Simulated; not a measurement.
CrN: the effect of functional

CrN:

```
CELL_PARAMETERS angstrom
0.00000 2.17013 2.17013
2.17013 0.00000 2.17013
2.17013 2.17013 0.00000
ATOMIC_POSITIONS crystal
Cr 0.75000 0.75000 0.75000
N 0.00000 0.00000 0.00000
```

The cell comes from a database or a generator and needn't be the stable form of this composition.

The cell isn't the ideal one: volume scaled by 0.96.

Alike in all runs:

- Program: an electronic-structure code
- Task: single point
- Potentials or basis: built-in PAW
- k mesh: 10 × 10 × 10
- Occupations: fermi-dirac, width 0.05 eV
- Spin: collinear spin, ferromagnetic start
- Starting moments: [3.0, 0.0] μB

Q: One run gave: pressure -1.6 GPa; moment 1.73 μB. Which functional did it use?
A. PBEsol
B. r2SCAN
C. LDA

A: A.

| functional | cutoff | pressure (GPa) | moment (μB) |
| --- | --- | --- | --- |
| LDA | 420 eV (not typed: the program's choice for these potentials) | -11.6 | 1.42 |
| PBEsol | 420 eV (not typed: the program's choice for these potentials) | -1.6 | 1.73 |
| r2SCAN | 500 eV (not typed: the program's choice for these potentials) | 8.2 | 2.07 |

Caveats: a cell with one magnetic atom can't hold antiferromagnetic order, which such compounds often take; the PAW data sets come from PBE, with cores solved anew for the run's functional, which leaves a small shift of forces and pressure; the magnetic or orbital state may not be the lowest (some runs).

Wall times with 2 atoms in the input: LDA single point, 4.7 s; PBEsol single point, 7.2 s; r2SCAN single point, 11 s. They ran on one thread of Intel Xeon at 2.3 GHz. Launch command: `dft run input.yaml --threads 1 --pin off --max-ram 3584MiB --backend cpu --events-out ev --progress --plain --runs-dir out`. The times give a sense of scale, and aren't a controlled comparison. The hosts were shared, and the program was a development build.
